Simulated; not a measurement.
## NbN (P6_3/mmc), stationary points along a deformation path

Method: DFT PBEsol, scalar-relativistic, plane waves, PAW. The runs took a 420 eV cutoff, a Γ-centred 21×21×10 mesh and Gaussian smearing (0.15 eV). No spin polarisation. Energies are free energies at this smearing, counted from the undisturbed cell; pressure is positive in compression.

Reference structure (as given, not relaxed at this level; it stands at -3.7 GPa; this form isn't the usual structure):

```yaml
crystal:
  lattice:
    - [2.96700, 0.00000, 0.00000]
    - [-1.48350, 2.56950, 0.00000]
    - [0.00000, 0.00000, 5.53800]
  atoms:
    - { symbol: Nb, position: [0.33333, 0.66667, 0.25000] }
    - { symbol: Nb, position: [0.66667, 0.33333, 0.75000] }
    - { symbol: N, position: [0.00000, 0.00000, 0.00000] }
    - { symbol: N, position: [0.00000, 0.00000, 0.50000] }
```

At fixed volume and fractional coordinates, lengths along (0.000, 0.000, 1.000) are scaled against those across it; ρ is that ratio over its starting value. V = 10.555 Å³/atom. Δσ is the stress along the axis less the mean stress across it (compression positive).

| ρ | ΔE (meV/atom) | Δσ (GPa) | space group |
| --- | --- | --- | --- |
| 0.850 | 235.0 | 62.26 | P6_3/mmc |
| 0.920 | 64.1 | 34.87 | P6_3/mmc |
| 1.000 | 0.0 | -1.36 | P6_3/mmc |
| 1.100 | 101.8 | -47.52 | P6_3/mmc |
| 1.200 | 364.0 | -89.67 | P6_3/mmc |

How does the stress give the slope of the energy, and where is the energy stationary?

Along the path d ln(length) is 2/3 d ln ρ on the axis and −1/3 d ln ρ across it, so dE/d ln ρ = −(2/3) V Δσ: the energy falls with ρ where Δσ is positive. Δσ vanishes or changes sign between ρ = 0.920 and 1.000, a minimum (near 1.00 by linear interpolation). Pairs of stationary points between two samples would go unseen, and could change a minimum read from distant neighbours into a maximum.

Integrate that slope from ρ = 1 to 0.850 by the trapezoid rule.

With V/N in Å³ and 1 eV/Å³ = 160.2 GPa the slopes at ρ = 1.000, 0.920, 0.850 are 60, -1532, -2734 meV/atom per unit of ln ρ. The steps add 61.4 + 168.8 = 230.2 meV/atom, against 235.0 from the energies; the trapezoid rule misses the curvature of the slope within each step.

In a metal these slopes depend on the k mesh and the smearing.

Cost: 5 of the runs behind this (PBEsol single point; inputs of 4 atoms) took 12 to 15 s of wall time each (median 14 s), on one thread (processor not recorded). Launch command: `dft run input.yaml --threads 1 --pin off --max-ram 1228MiB --backend cpu --events-out ev --progress --plain --runs-dir out`. The program was a development build.
